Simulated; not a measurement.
Runs of the program on HfPRu. Symmetry: P-62m, No. 189, hexagonal system. The conventional cell has a = 6.398 Å, b = 6.398 Å, c = 3.767 Å, α = 90.00°, β = 90.00°, γ = 120.00°. Around Hf (site symmetry m2m) lie 5 P at 2.66 to 2.69 Å and 6 Ru at 2.86 to 2.99 Å. Around Ru (site symmetry m2m) lie 4 P at 2.46 Å and 2 Ru at 2.73 Å. P (site symmetry -62m) has 6 Ru at 2.46 Å and 3 Hf at 2.66 Å as nearest neighbours. P (site symmetry -6) is surrounded by 3 Ru at 2.46 Å and 6 Hf at 2.69 Å. The cell comes from a database or a generator and needn't be the stable form of this composition.

| U | gap on the mesh (eV) | pressure (GPa) | largest force (eV/Å) |
| --- | --- | --- | --- |
| Hf d U = 5 eV, Ru d U = 5 eV | none | 2.6 | (b) |
| Hf d U = 3 eV, Ru d U = 3 eV | none | -0.1 | 0.21 |
| Hf d U = 8 eV, Ru d U = 8 eV | none | 8.5 | (a) |
| Hf d U = 4 eV, Ru d U = 4 eV | none | 1.1 | 0.36 |
| Hf d U = 1 eV, Ru d U = 1 eV | none | -2.2 | 0.03 |

Alike in all rows: task projected density of states; level PBEsol+U; potentials or basis built-in PAW; no spin polarisation; cell as given; k mesh 5 × 5 × 7; cutoff (eV) 420; smearing fermi-dirac 0.05 eV.

Task: Estimate the missing entries.

Result: (a) 1.11; (b) 0.53.

Caveats: U without spin polarisation on a metal has little footing; the PAW data sets come from PBE, with cores solved anew for the run's functional, which leaves a small shift of forces and pressure; the U is typed as a test and isn't derived for this compound; the density of states is complete only up to the lowest level of the last band computed; forces of over 1 eV/Å show positions far from the minimum, so gaps and moduli don't describe the material at rest (some runs).

A k mesh can miss the band edges, and the runs leave out spin-orbit coupling on Hf, Ru.

A gap of «none» marks a metal or a gap under the smearing width.

Run times: 5 timed runs behind this (inputs of 9 atoms) needed 36 to 37 s of wall time each (median 37 s), on 4 threads of Arm Neoverse V2. Launch command: `dft run input.yaml --threads 4 --pin off --max-ram 11264MiB --backend cpu --events-out ev --progress --plain --runs-dir out`. The hosts were shared with other jobs. The program was a development build.
